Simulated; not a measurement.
# How the vibrations of HfN change with volume

The calculation used DFT PBEsol, scalar-relativistic, plane waves, PAW. Settings: 420 eV plane-wave cutoff, Γ-centred 16×16×16 mesh, Fermi-Dirac smearing of 0.15 eV. No spin polarisation. Phonons by linear response, acoustic sum rule imposed.

Relaxed structure:
```xyz
2
Lattice="0.0000 2.2512 2.2512 2.2512 0.0000 2.2512 2.2512 2.2512 0.0000" Properties=species:S:1:pos:R:3 pbc="T T T"
Hf    0.0000    0.0000    0.0000
N     2.2512    2.2512    2.2512
```

In a metal, frequencies depend on the k mesh and the smearing, soft modes most. Spin–orbit coupling is left out, which can shift energies with elements as heavy as these.

Cells at 0.98 and 1.02 times the equilibrium volume were relaxed in shape and atoms as far as symmetry leaves them free; γ = −d ln ν / d ln V, modes matched by rank.

(1) Give the optical frequencies at Γ (cm⁻¹) at the three volumes and the mode Grüneisen parameters.

(2) What pressures hold the two strained cells, and what bulk modulus follows?

Results:

(1)
| 0.98 V | V | 1.02 V | γ | degeneracy |
| --- | --- | --- | --- | --- |
| 521 | 501 | 482 | 1.94 | 3 |

(2) 5.98 GPa at 0.98 V and -5.37 GPa at 1.02 V, so B = −dP/d ln V ≈ 284 GPa.

Wall time of the runs, where recorded: PBEsol single point (2 runs, 2 atoms), 1.4 to 1.6 s each; PBEsol cell relaxation (2 atoms), 5.6 s; PBEsol phonon run (3 runs), 16 to 17 s each. They ran on one thread of AMD EPYC 9R45 (Zen 5). Each time covers all that its run computed. The hosts were shared, and the program was a development build.
